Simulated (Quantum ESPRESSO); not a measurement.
A calculation with Quantum ESPRESSO 7.5 of TaTi (native input, structure typed inline):

pw.in

```
&CONTROL
  calculation = 'scf'
  prefix = 'pwscf'
  outdir = './tmp'
  pseudo_dir = './pseudo'
  tprnfor = .true.
  tstress = .true.
  disk_io = 'low'
/
&SYSTEM
  ibrav = 0
  celldm(1) = 8
  nat = 2
  ntyp = 2
  ecutwfc = 56
  ecutrho = 448
  nbnd = 19
  occupations = 'smearing'
  smearing = 'fd'
  degauss = 0.00367493
/
&ELECTRONS
  conv_thr = 4d-10
  electron_maxstep = 120
  mixing_beta = 0.5
/
ATOMIC_SPECIES
Ta   180.9479 ta_pbesol_v1.uspp.F.UPF
Ti    47.8670 ti_pbesol_v1.4.uspp.F.UPF
CELL_PARAMETERS alat
  0.3857109776642  -0.5427039852301   0.0000000000000
  0.3857109776642   0.5427039852301   0.0000000000000
  0.0000000000000   0.0000000000000   1.1064650445753
ATOMIC_POSITIONS crystal
Ta     0.0000000000    0.0000000000    0.0000000000
Ti     0.5000000000    0.5000000000    0.5000000000
K_POINTS automatic
10 10 6 0 0 0
```

File pp_density.in:

```
&INPUTPP
  prefix = 'pwscf'
  outdir = './tmp'
  filplot = 'density.dat'
  plot_num = 0
/
&PLOT
  nfile = 1
  filepp(1) = 'density.dat'
  iflag = 3
  output_format = 6
  fileout = 'density.cube'
/
```

File pp_potential.in:

```
&INPUTPP
  prefix = 'pwscf'
  outdir = './tmp'
  filplot = 'potential.dat'
  plot_num = 11
/
&PLOT
  nfile = 1
  filepp(1) = 'potential.dat'
  iflag = 3
  output_format = 6
  fileout = 'potential.cube'
/
```

Potentials or basis: GBRV 1.5 PBEsol.

Launch:

```sh
$ OMP_NUM_THREADS=1 mpirun -n 2 pw.x -nk 2 -in pw.in > pw.out
$ OMP_NUM_THREADS=1 mpirun -n 1 pp.x -in pp_density.in > pp_density.out
$ OMP_NUM_THREADS=1 mpirun -n 1 pp.x -in pp_potential.in > pp_potential.out
```

The cell comes from a database or a generator and needn't be the stable form of this composition.

**Question.** Write the same calculation in another form: ASE script, structure from a P1 CIF.

**Answer.** As run:

run.py

```python
import numpy as np
from ase.calculators.espresso import Espresso, EspressoProfile
from ase.io import read

atoms = read('TaTi.cif')

input_data = {
    'control': {'calculation': 'scf', 'prefix': 'pwscf', 'outdir': './tmp', 'tprnfor': True, 'tstress': True, 'disk_io': 'nowf'},
    'system': {'ecutwfc': 56.0, 'ecutrho': 448.0, 'nbnd': 19, 'occupations': 'smearing', 'smearing': 'fd', 'degauss': 0.00367493},
    'electrons': {'conv_thr': 4e-10, 'electron_maxstep': 120, 'mixing_beta': 0.5},
}
pseudopotentials = {'Ta': 'ta_pbesol_v1.uspp.F.UPF', 'Ti': 'ti_pbesol_v1.4.uspp.F.UPF'}
profile = EspressoProfile(command='mpirun -n 2 pw.x -nk 2', pseudo_dir='pseudo')
dft = Espresso(profile=profile, input_data=input_data, pseudopotentials=pseudopotentials, kpts=(10, 10, 6), koffset=(0, 0, 0))
atoms.calc = dft

print(f'energy {atoms.get_potential_energy():.8f} eV')
print('forces (eV/A)')
print(np.round(atoms.get_forces(), 6))
print('stress (eV/A^3, Voigt)')
print(np.round(atoms.get_stress(), 8))
print(f'Fermi level {dft.get_fermi_level():.4f} eV')
```

TaTi.cif

```cif
data_TaTi
_cell_length_a 2.81864426
_cell_length_b 2.81864426
_cell_length_c 4.68412869
_cell_angle_alpha 90.00000000
_cell_angle_beta 90.00000000
_cell_angle_gamma 109.19560464
_space_group_name_H-M_alt 'P1'
_space_group_name_Hall 'P 1'
_space_group_IT_number 1
loop_
_space_group_symop_operation_xyz
'x,y,z'
loop_
_atom_site_label
_atom_site_type_symbol
_atom_site_symmetry_multiplicity
_atom_site_Wyckoff_symbol
_atom_site_fract_x
_atom_site_fract_y
_atom_site_fract_z
_atom_site_occupancy
Ta1 Ta 1 a 0.0000000000 0.0000000000 0.0000000000 1
Ti1 Ti 1 a 0.5000000000 0.5000000000 0.5000000000 1
```

Potentials or basis: GBRV 1.5 PBEsol.

Launch:

```bash
$ OMP_NUM_THREADS=1 python run.py
```

Both were run:

|  | native input, structure typed inline | ASE script, structure from a P1 CIF |
| --- | --- | --- |
| Pressure | -4.4 GPa | -4.4 GPa |
| Band gap on the k mesh | none (metal or under the smearing width) | none (metal or under the smearing width) |

Keys that steer only the numerical path or the files written may differ.

Of two timed runs behind this (PBEsol single point; inputs of 2 atoms), the shorter took 23 s of wall time and the longer 29 s, on 2 MPI ranks of AMD EPYC 9R45 (Zen 5). The hosts were shared with other jobs, which can slow a run.
